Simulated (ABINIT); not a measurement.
Set up this calculation in ABINIT 10.8.3 (patched build), as the native input.

```
Task                : single point
Functional          : PBE
Potentials or basis : JTH PAW PBE v2.0
Cutoff              : 599 eV
k mesh              : 11 × 11 × 11
Occupations         : fermi-dirac, width 0.05 eV
Spin                : no spin polarisation
Fine-grid cutoff    : 1197.3 eV
```

Crystal: AgPd.

```
Ag Pd
1.0
     1.41194    0.81519    4.63436
    -1.41194    0.81519    4.63436
     0.00000   -1.63037    4.63436
Ag Pd
1 1
Cartesian
  0.0000 0.0000 0.0000
  0.0000 0.0000 6.9515
```

The cell comes from a database or a generator and needn't be the stable form of this composition.

These files were run (other wordings do the same):

run.abi

```
pp_dirpath "./"
pseudos "Ag.GGA_PBE-JTH.xml, Pd.GGA_PBE-JTH.xml"

acell 4.912775121 4.912775121 4.912775121 Angstrom
rprim
     0.2874022892     0.1659317890     0.9433273904
    -0.2874022892     0.1659317890     0.9433273904
     0.0000000000    -0.3318635781     0.9433273904
ntypat 2
znucl 47 46
natom 2
typat 1 2
xcart
     0.0000000000     0.0000000000     0.0000000000
     0.0000000000     0.0000000000     6.9515330020 Angstrom

ecut 22.0
pawecutdg 44.0
pawxcdev 0

kptopt 1
ngkpt 11 11 11
nshiftk 1
shiftk 0.0 0.0 0.0

ixc 11

nband 19
occopt 3
tsmear 0.00183747

nstep 100
tolvrs 1.0e-9

iomode 3
prtwf 0
prteig 0
prtebands 0
enunit 1
prtden 1
prtvha 1
prtvclmb 1
prtpot 1
```

Potentials or basis: JTH PAW PBE v2.0.

Run with:

```console
$ abinit run.abi > log 2>&1
```

It gave:

```json
{
 "Pressure": "3.4 GPa",
 "Band gap on the k mesh": "none (metal or under the smearing width)",
 "Valence electrons inside the program's atomic spheres": "Ag 9.86; Pd 16.86"
}
```

It took 3.1 min on 1 thread of AMD EPYC 9R45 96-Core Processor (Zen 5) (shared host), peak memory 0.31 GiB.
